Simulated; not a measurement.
This input for EuAl₂Ge₂ was spoiled on purpose:

```yaml
crystal:
  lattice:
    - [4.26028539321, 0.0, 0.0]
    - [-2.130142696605, 3.689515377891, 0.0]
    - [0.0, 0.0, 7.0925323544]
  atoms:
    - { symbol: Eu, position: [0.0, 0.0, 0.0], spin: 7.0, spin_axis: [0.0, 0.0, 1.0] }
    - { symbol: Al, position: [0.3333333333333, 0.6666666666667, 0.6325582006] }
    - { symbol: Al, position: [0.6666666666667, 0.3333333333333, 0.3674417994] }
    - { symbol: Ge, position: [0.3333333333333, 0.6666666666667, 0.2624741246] }
    - { symbol: Ge, position: [0.6666666666667, 0.3333333333333, 0.7375258754] }
basis:
  ecutwfc: 420
  ecutrho_ratio: 4
kpoints:
  mp_grid: { grid: [8, 8, 4] }
hamiltonian:
  xc: pbe
scf:
  max_iter: 60
output:
  forces: true
  stress: true
magnetization:
  noncollinear: true
  spin_orbit: true
```

Launched as:
```sh
dft run input.yaml --threads 4 --pin off --max-ram 7168MiB --backend cpu --events-out ev --progress --plain --runs-dir out
```

**Question.** What is wrong with it?

**Answer.** No occupation method. Against the sound input: scf.occupations: {"method": "gaussian", "width": 0.05} → null (the cap on iterations is only a precaution).

What the program printed:

```
Error: YAML parse error: `scf.occupations.method` is required: fixed only where the cell keeps a band gap throughout the run, explicit beside scf.occupations.values (under evaluate: without them), else a smearing such as fermi_dirac (scf.occupations.width is optional; its entry in the input reference gives the default)
```

The input was refused before any iteration. It ran for 0.02 s on 4 threads of Arm Neoverse V2, on a shared host, peak memory 0.022 GiB. The run before the change (PBE with spin–orbit coupling, 420 eV, 8×8×4 mesh) gave:

| run | P (GPa) | gap on the mesh (eV) | cell moment (μB) | largest force component (eV/Å) |
| --- | --- | --- | --- | --- |
| sound | 0.0 | metal | 6.78 | 0.002 |

The two runs also differ in their start: the sound one had the moments 6.93, 0.00, 0.00, 0.00, 0.00 μB typed, and went on from the state of an earlier run.

The chain of runs began from a measured cell (COD), expanded in volume.

Of that run: Without a U the 4f levels of Eu lie too near the Fermi level, so their share of the states there, and what hangs on it, is overstated. Only parallel moments were tried, so the real magnetic order may be another.

On the Eu 4f shell the spin moment is 6.68 μB and the orbital moment 0.32 μB, opposed to it, 6.36 μB net (projected on atomic orbitals, along the moments' axis).
